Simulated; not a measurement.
The system is ZrO2.

```xyz
12
Lattice="5.2600 0.0000 0.0000 0.0000 5.0680 0.0000 0.0000 0.0000 5.0770" Properties=species:S:1:pos:R:3 pbc="T T T"
Zr    2.7878    3.7148    1.2692
Zr    2.4722    1.3532    3.8077
Zr    0.1578    1.3532    1.2692
Zr    5.1022    3.7148    3.8077
O     3.8345    2.3465    2.5385
O     1.4255    2.7215    0.0000
O     1.2045    2.7215    2.5385
O     4.0555    2.3465    0.0000
O     4.5289    4.7234    2.0003
O     0.7311    0.3446    4.5388
O     1.8989    0.3446    2.0003
O     3.3611    4.7234    4.5388
```

Measurements of this composition are mostly on another form, of space group No. 14.

Base run:

* Program: an electronic-structure code
* Functional: PBE
* Potentials or basis: built-in PAW
* Cutoff: 420 eV (not typed: the program's choice for these potentials)
* k mesh: 5 × 5 × 5
* Occupations: gaussian, width 0.015 eV
* Spin: no spin polarisation

Its results: band gap on the k mesh 3.89 eV, indirect (least direct gap 4.08 eV); pressure 6.2 GPa; largest force 0.236 eV/Å.

Problem. The run is repeated on the same cell with these changes: functional from PBE to revPBE; occupations from gaussian, width 0.015 eV to fermi-dirac, width 0.05 eV. What comes out?

Solution. Band gap on the k mesh 3.93 eV, indirect (least direct gap 4.11 eV); pressure 9.5 GPa; largest force 0.245 eV/Å.

Caveats: odd divisions of the mesh miss points on the zone boundary, where band edges often lie, so the gap on the mesh can be too wide (some runs); the PAW data sets come from PBE, with cores solved anew for the run's functional, which leaves a small shift of forces and pressure (some runs).

Wall-clock times with 12 atoms in the input: PBE single point, 6.3 s on 4 threads of Arm Neoverse V1; revPBE band structure, 26 s on 4 threads of Arm Neoverse V2. Launch command: `dft run input.yaml --threads 4 --pin off --max-ram 11264MiB --backend cpu --events-out ev --progress --plain --runs-dir out`. The times give a sense of scale, and aren't a controlled comparison. The hosts were shared, so the times are rough. The program was a development build.
